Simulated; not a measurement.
# SnSe (distorted cell): a check of forces and pressure against finite differences

Run with the Python package of the program (0.2.0).

The script, `run_fdcheck.py`:
```python
"""Forces and pressure of SnSe against finite differences of the energy with displaced atoms."""

import dft as az
import numpy as np

SMEARING = "fermi_dirac"
WIDTH_EV = 0.05
CUTOFF_EV = 650
KMESH = (4, 4, 4)
SCF_TOL = 1e-09

vectors0 = np.array([
    [0.0, 3.01, 3.01],
    [3.01, 0.0, 3.01],
    [3.01, 3.01, 0.0],
])
sites = [
    ("Sn", [0.03079, 0.96827, 0.99254]),
    ("Se", [0.50952, 0.48356, 0.50845]),
]


def on_lattice(cell):
    crystal = az.Crystal(lattice=az.Lattice.of(cell))
    for symbol, position in sites:
        crystal = crystal.atom(symbol, position)
    return crystal


def main() -> None:
    def solve(crystal):
        return (
            crystal.calculation()
            .functional(az.Functional.R2SCAN)
            .occupations(SMEARING, width=WIDTH_EV)
            .basis(CUTOFF_EV, xc_grid=2)
            .kpoints(*KMESH)
            .scf(tolerance=SCF_TOL)
            .forces()
            .stress()
            .run(threads=1)
        ).report


    centre = solve(on_lattice(vectors0))
    start = on_lattice(vectors0)
    # central difference: F = -(E(+h) - E(-h)) / 2h
    print(f"force on atom 1 along z: analytic {centre['forces_ev_ang'][1][2]:.4f} eV/A")
    for h in (0.004, 0.016):
        shift = np.eye(3)[2] * h @ np.linalg.inv(vectors0)
        plus, minus = (solve(start.move(1, to=np.array(sites[1][1]) + sign * shift))["lagrangian_ev"] for sign in (1, -1))
        print(f"  step {h} A: numerical {-(plus - minus) / (2 * h):.4f} eV/A")
    # P = -dF/dV; the difference feels the change of the plane-wave count with the cell
    volume = abs(np.linalg.det(vectors0))
    larger, smaller = (solve(on_lattice(vectors0 * (1 + sign * 0.005) ** (1 / 3)))["lagrangian_ev"] for sign in (1, -1))
    numerical = -(larger - smaller) / (0.01 * volume) * 160.21766
    print(f"pressure: analytic {np.trace(centre['stress_gpa']) / 3:.3f}, numerical {numerical:.3f} GPa")


if __name__ == "__main__":
    main()
```

```console
$ python run_fdcheck.py
DeckWarning: output.stress: scf.convergence.dr2_threshold = 1e-9 eV is looser than the 2e-10 eV advised for a printed stress (1e-10 eV for each atom of the cell: 2). What an SCF threshold leaves in a stress goes as its square root, and in the free energy as the threshold itself, and one threshold admits the most on a small cell: of the crystals measured, under no hybrid functional and no lock of the moments, on runs that ended without the residual-converged pass, on stresses that held no [...]
force on atom 1 along z: analytic -0.0111 eV/A
  step 0.004 A: numerical -0.0111 eV/A
  step 0.016 A: numerical -0.0111 eV/A
pressure: analytic -1.224, numerical -1.221 GPa
```
(Warnings from the package without file and line, shortened.)

Energy and stress may still move on a finer k-point mesh. Pressure is positive in compression. The cell is a database structure, distorted on purpose. The central difference errs as the square of the step, so the shorter step is the fairer test; what remains comes from the finite grid and the SCF threshold. It ran for 83 s on 1 thread of Arm Neoverse V1 (shared host), peak memory 0.46 GiB.
